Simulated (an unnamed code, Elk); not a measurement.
Where the states of HgS lie

```
Hg S
1.0
     0.00000    2.92900    2.92900
     2.92900    0.00000    2.92900
     2.92900    2.92900    0.00000
Hg S
1 1
Cartesian
  0.0000 0.0000 0.0000
  4.3935 4.3935 4.3935
```

The conventional cell has a = 5.858 Å, b = 5.858 Å, c = 5.858 Å, α = 90.00°, β = 90.00°, γ = 90.00°. Hg (atom 1) is surrounded by 4 S at 2.54 Å. S (atom 2) is surrounded by 4 Hg at 2.54 Å.

The cell is COD entry 1011368, as deposited and not checked against the literature; nothing was relaxed.

Spin–orbit coupling is left out, though it moves levels of the heavy atoms by tenths of an eV or more.

These are results of Elk 11.2.3 with local patches, DFT, PBE, all-electron APW+lo, Dirac cores, scalar-relativistic bands, not measurements.

Sampling and basis: a Γ-centred 8×8×8 k mesh, Fermi–Dirac smearing of 0.0272 eV, R·Kmax = 8 on the mean sphere radius, lmax = 10, no spin polarisation; Elk's stock basis has no local orbital for empty d or f shells, so empty levels can lie too high; the unnamed code's LAPW agrees with Elk's plain run of this crystal in finding no gap (where the two part, Elk's levels and gaps are left out).

States per eV and cell, averaged over 0.6 eV, from -5.5 to 3.5 eV, with energies (bin centres) from the Fermi level; empty bins are left out. The partial columns, the largest 3 alone, are parts inside the muffin-tin spheres by angular momentum, or the part between the spheres (interstitial), summed over atoms of an element.

```csv
E (eV),total,interstitial,Hg d,S p
-5.3,0.73,0.18,0.34,0.08
-4.8,1.46,0.47,0.42,0.23
-4.2,0.66,0.20,0.19,0.10
-3.6,0.40,0.12,0.11,0.07
-3.0,0.57,0.23,0.10,0.15
-2.4,1.65,0.71,0.22,0.54
-1.9,2.09,0.84,0.30,0.76
-1.3,1.95,0.73,0.29,0.78
-0.7,0.99,0.34,0.16,0.42
-0.1,0.18,0.06,0.03,0.08
0.5,0.01,0.01,0.00,0.00
1.0,0.09,0.03,0.00,0.02
1.6,0.33,0.13,0.01,0.07
2.2,0.75,0.30,0.01,0.16
2.8,1.04,0.40,0.02,0.26
3.3,1.18,0.45,0.03,0.30
```

**Question.** Which of the resolved shells contributes most within 0.3 eV of the Fermi level?

**Answer.** S p, with 46 % of all states there; Hg d follows with 19 %.

**Question.** Where is the centre of the filled Hg d states between -15 eV and the top of the filled states?

**Answer.** -6.08 eV from the Fermi level.

Wall times with 2 atoms in the input: unnamed code, 11 s, on one thread (processor not recorded). The unnamed code was a development build.
